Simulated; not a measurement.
**Density of states of Sr**

```cif
data_structure
_symmetry_space_group_name_H-M 'P6_3/mmc'
_symmetry_Int_Tables_number 194
_cell_length_a 4.3012
_cell_length_b 4.3012
_cell_length_c 7.0446
_cell_angle_alpha 90.000
_cell_angle_beta 90.000
_cell_angle_gamma 120.000
_cell_volume 112.87
loop_
_atom_site_label
_atom_site_type_symbol
_atom_site_symmetry_multiplicity
_atom_site_Wyckoff_symbol
_atom_site_fract_x
_atom_site_fract_y
_atom_site_fract_z
_atom_site_occupancy
Sr1 Sr 2 c 0.33333 0.66667 0.25000 1
```

The runs use the primitive cell with vectors (4.301, 0.000, 0.000), (-2.151, 3.725, 0.000), (0.000, 0.000, 7.045) Å, to which the k mesh refers.

Structure from Materials Project entry mp-139 (possibly hypothetical), not relaxed further.

Computed with DFT, r2SCAN, all-electron LAPW, scalar-relativistic.

The runs use a Γ-centred 11×11×6 k mesh, Fermi–Dirac smearing of 0.05 eV, basis error target 0.25 meV/atom, no spin polarisation.

States per eV and cell, averaged over 0.6 eV, from -4.0 to 0.0 eV, with energies (bin centres) from the Fermi level; empty bins are left out. 

```
E (eV)  total
  -3.8   0.09
  -3.2   0.41
  -2.6   0.65
  -2.0   0.91
  -1.4   1.35
  -0.8   1.75
  -0.2   1.69
```

The run behind this (2 atoms in its input) took 15 s of wall time on one thread of Arm Neoverse V2, with a peak memory of 0.38 GiB. Command: `dft run input.yaml --threads 1 --pin off --max-ram 2048MiB --backend cpu --events-out ev --progress --plain --runs-dir out`. The host was shared, so the time is rough. The program was a development build.
